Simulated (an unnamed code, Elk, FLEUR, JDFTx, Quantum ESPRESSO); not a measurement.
HfC: energy against volume and a worked fit

Space group Fm-3m (No. 225). a = 4.650 Å, b = 4.650 Å, c = 4.650 Å, α = 90.00°, β = 90.00°, γ = 90.00°
```
atom  site  symmetry       x       y       z
  Hf    4b      m-3m  0.5000  0.0000  0.0000
   C    4a      m-3m  0.0000  0.0000  0.0000
```

The cell was scaled at fixed shape and fractions and run with Elk, all-electron APW+lo, large basis; LDA, k mesh 10 × 10 × 10 on the cell of 2 atoms, fermi-dirac occupations of 0.05 eV, no spin polarisation, no spin-orbit coupling. Energies are those that the program minimises, any entropy of the smearing included. For a metal such a mesh isn't converged to the digits shown.

```csv
V (Å³/atom),energy over the lowest row (meV/atom)
11.8140,0.67
12.0654,0.00
12.3167,?
12.5681,22.59
12.8194,44.30
13.0708,72.04
13.3222,105.23
```

Task: Fit the third-order Birch-Murnaghan form, give V0, B0 and B′, and predict the energy left open.

Result: With y = (V0/V)^(2/3), E = E0 + (9 V0 B0/16) [(y - 1)³ B′ + (y - 1)² (6 - 4y)]. Least squares through the rows shown give V0 = 11.9581 Å³/atom, E0 = -0.77 meV, B0 = 261.4 GPa (1 eV/Å³ = 160.218 GPa) and B′ = 3.99, with a largest miss of 0.01 meV. At V = 12.3167 the form with these constants gives 7.58 meV; the run gave 7.58 meV an atom. Other set-ups at this level, from all their volumes (Å³/atom, GPa): FLEUR, all-electron, FLAPW: V0 11.951, B0 261.2; JDFTx, PseudoDojo-SR-LDA-0.4.1-standard: V0 11.872, B0 267.6; the unnamed code, all-electron LAPW, scalar-relativistic: V0 11.957, B0 261.4; Quantum ESPRESSO, PseudoDojo 0.4.1 SR LDA standard: V0 11.872, B0 267.6. Measured volume: 12.5 Å³/atom (a printed reference work), so the fit lies -4.3 % from it. The runs are for a static lattice.

Wall-clock times with 2 atoms in the input: LDA equation of state in the unnamed code, 2.9 min on one thread of AMD EPYC 7571. Each time covers all that its run computed. The hosts were shared, and the unnamed code was a development build. The version of Quantum ESPRESSO was 7.5.
